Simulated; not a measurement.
Input and command of a plane-wave DFT calculation:

```yaml
crystal:
  lattice:
    - [0.0, 3.0096526611, 3.1601352941]
    - [3.0096526611, 0.0, 3.1601352941]
    - [3.0096526611, 3.0096526611, 0.0]
  atoms:
    - { symbol: Ga, position: [0.0, 0.0, 0.0] }
    - { symbol: Sb, position: [0.75, 0.75, 0.75] }
basis:
  ecutwfc: 420
kpoints:
  mp_grid: { grid: [16, 16, 16] }
hamiltonian:
  xc: pbesol
scf:
  occupations: { method: gaussian, width: 0.15 }
output:
  forces: true
  stress: true
  eigenvalues: true
```

```bash
dft run input.yaml --threads 1 --pin off --max-ram 2560MiB --backend cpu --events-out ev --progress --plain --runs-dir out
```

Processor: Intel(R) Xeon(R) Processor @ 2.70GHz, 1 thread, on a host shared with other jobs.

Problem. How long does it run, and how much memory does it take?

Solution. About 24 s on 1 thread of Intel(R) Xeon(R) Processor @ 2.70GHz, with other jobs on the host, peak memory 0.66 GiB. It solves 18 bands at 349 k points (the mesh reduced by symmetry) with about 1131 plane waves, in 7 SCF iterations.
